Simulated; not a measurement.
# In2Au: properties at the relaxed cell

An exercise on one series of results from a longer session: the logs are not shown, and one member is left open.

Program: an electronic-structure code. Level of theory: DFT PBEsol, scalar-relativistic, plane waves, PAW. These are calculated values, not measurements.

1 further run of the same task is left out (set aside as unsound or not needed).

### Starting point

It takes space group Fm-3m (No. 225, cubic). Conventional cell: a = 6.540 Å, b = 6.540 Å, c = 6.540 Å, α = 90.00°, β = 90.00°, γ = 90.00°. In (site symmetry -43m) is surrounded by 4 Au at 2.83 Å. Around Au (site symmetry m-3m) lie 8 In at 2.83 Å.

Structure file:

```cif
data_structure
_symmetry_space_group_name_H-M 'Fm-3m'
_symmetry_Int_Tables_number 225
_cell_length_a 6.5400
_cell_length_b 6.5400
_cell_length_c 6.5400
_cell_angle_alpha 90.000
_cell_angle_beta 90.000
_cell_angle_gamma 90.000
_cell_volume 279.72
loop_
_atom_site_label
_atom_site_type_symbol
_atom_site_symmetry_multiplicity
_atom_site_Wyckoff_symbol
_atom_site_fract_x
_atom_site_fract_y
_atom_site_fract_z
_atom_site_occupancy
In1 In 8 c 0.25000 0.75000 0.75000 1
Au1 Au 4 a 0.00000 0.00000 0.00000 1
```

It is the result of an earlier relaxation at this level (volume 23.31 Å³/atom; gap on the mesh: none (metal)).

Set-up of the first run:

input.yaml

```yaml
crystal:
  lattice:
    - [0.0, 3.269991159, 3.269991159]
    - [3.269991159, 0.0, 3.269991159]
    - [3.269991159, 3.269991159, 0.0]
  atoms:
    - { symbol: In, position: [0.25, 0.25, 0.25] }
    - { symbol: In, position: [0.75, 0.75, 0.75] }
    - { symbol: Au, position: [0.0, 0.0, 0.0] }
basis:
  ecutwfc: 420
kpoints:
  mp_grid: { grid: [12, 12, 12] }
  band_path:
    path:
      - [[0.0, 0.0, 0.0], [0.5, 0.0, 0.5], [0.625, 0.25, 0.625]]
      - [[0.375, 0.375, 0.75], [0.0, 0.0, 0.0], [0.5, 0.5, 0.5], [0.5, 0.25, 0.75], [0.5, 0.0, 0.5]]
    npoints: 14
hamiltonian:
  xc: pbesol
scf:
  occupations: { method: gaussian, width: 0.1 }
  n_extra_bands: 7
output:
  forces: true
  stress: true
  eigenvalues: true
  populations: true
  dos: { projected: true, de: 0.02, nscf_kmesh: { grid: [18, 18, 18] } }
  bader: true
  write_density: true
  write_potential: true
  elf: true
  volumetric_format: npy
```

On the command line:

```bash
$ dft run input.yaml --threads 1 --pin off --max-ram 2560MiB --backend cpu --events-out ev --progress --plain --runs-dir out
```

Steps of the session up to this table: Static run: bands, density of states and charges; Back to the database's cell; Volume × 0.97; Point at V/V0 = 1.03; Volume × 0.94; The cell scaled to 1.06 of its volume; The cell scaled to 0.91 of its volume; Point at V/V0 = 1.10; The cell scaled to 0.88 of its volume.

One table of the session follows, with a row left open; its other results are not shown here.

It belongs to the step «Fit of the equation of state». 

```
volume (Å³/atom)  energy above the lowest point (meV/atom)  pressure (GPa)
          20.513                                      95.3           12.88
          21.212                                      49.0            8.50
          21.912                                      19.9            5.02
          22.611                                       4.4            2.20
          23.310                                       0.0           -0.05
          24.010                                         ?               ?
          24.709                                      15.1           -3.28
          25.641                                      39.1           -4.94
```

Estimate the missing values for volume (Å³/atom) = 24.010.

Worked estimate for «energy above the lowest point (meV/atom)». A straight line through the neighbours (23.310, 0.0) and (24.709, 15.1) gives 0.0 + (15.1 − 0.0) × (24.010 − 23.310) / (24.709 − 23.310) = 7.6; a parabola fitted to 4 rows on both sides gives 4.1.

**Answer.** energy above the lowest point (meV/atom): 4.1; pressure (GPa): -1.80. In «energy above the lowest point (meV/atom)» the line misses by +3.5 and the parabola by 0.0.

Wall time of the runs with 3 atoms in the input, where recorded: PBEsol single point (9 runs), 3.2 to 27 s each; PBEsol cell relaxation, 27 s. They ran on one thread of Arm Neoverse V2 or Intel Xeon 6975P-C (Granite Rapids). Each time covers all that its run computed. The hosts were shared with other jobs. The program was a development build.
